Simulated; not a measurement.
Single points with PBE, PAW, spin-restricted, at the geometries given.

Question: Which of them gave these results: gap on the mesh 3.27 eV, pressure 4.5 GPa, largest force 0.46 eV/Å, largest positive Bader charge +2.05 e?
A.
LiGaGe (420 eV, 9×9×5 mesh on the cell that ran, as a rule the primitive one, fermi-dirac 0.1 eV)
Space group P6_3mc (No. 186). a = 4.226 Å, b = 4.226 Å, c = 6.866 Å, α = 90.00°, β = 90.00°, γ = 120.00°
```tsv
atom	site	symmetry	x	y	z
Ga	2b	3m.	0.3333	0.6667	0.0590
Ge	2b	3m.	0.3333	0.6667	0.4440
Li	2a	3m.	0.0000	0.0000	0.2470
```
B.
LuIO (420 eV, 7×7×3 mesh on the cell that ran, as a rule the primitive one, fermi-dirac 0.0663 eV)
```cif
data_structure
_symmetry_space_group_name_H-M 'P4/nmm:1'
_symmetry_Int_Tables_number 129
_cell_length_a 3.8200
_cell_length_b 3.8200
_cell_length_c 9.0974
_cell_angle_alpha 90.000
_cell_angle_beta 90.000
_cell_angle_gamma 90.000
_cell_volume 132.76
loop_
_atom_site_label
_atom_site_type_symbol
_atom_site_symmetry_multiplicity
_atom_site_Wyckoff_symbol
_atom_site_fract_x
_atom_site_fract_y
_atom_site_fract_z
_atom_site_occupancy
Lu1 Lu 2 c 0.00000 0.50000 0.38386 1
I1 I 2 c 0.50000 0.00000 0.17918 1
O1 O 2 b 0.00000 0.00000 0.50000 1
```
C.
LiZnSi (420 eV, 9×9×4 mesh on the cell that ran, as a rule the primitive one, fermi-dirac 0.1 eV)
```cif
data_structure
_symmetry_space_group_name_H-M 'P-6m2'
_symmetry_Int_Tables_number 187
_cell_length_a 4.1862
_cell_length_b 4.1862
_cell_length_c 9.1655
_cell_angle_alpha 90.000
_cell_angle_beta 90.000
_cell_angle_gamma 120.000
_cell_volume 139.10
loop_
_atom_site_label
_atom_site_type_symbol
_atom_site_symmetry_multiplicity
_atom_site_Wyckoff_symbol
_atom_site_fract_x
_atom_site_fract_y
_atom_site_fract_z
_atom_site_occupancy
Si1 Si 1 a 0.00000 0.00000 0.00000 1
Zn1 Zn 2 g 0.00000 0.00000 0.29483 1
Li1 Li 1 f 0.66667 0.33333 0.50000 1
Zn2 Zn 1 c 0.33333 0.66667 0.00000 1
Li2 Li 2 i 0.66667 0.33333 0.16000 1
Si2 Si 2 h 0.33333 0.66667 0.36328 1
```

Answer: B. The others gave LiGaGe: no gap, 0.1 GPa; LiZnSi: no gap, 0.0 GPa.

Origins: LuIO, a database entry at a rescaled volume; LiGaGe, a database entry at a rescaled volume; LiZnSi, a known structure type with other elements, at an estimated volume. Caveats for one or more cells: no spin-orbit coupling, which can shift this gap by tenths of an eV.

Cost: 3 timed runs behind this (inputs of 6 to 9 atoms) needed 19 s to 3.3 min of wall time each, on one thread (processor not recorded). The program was a development build.
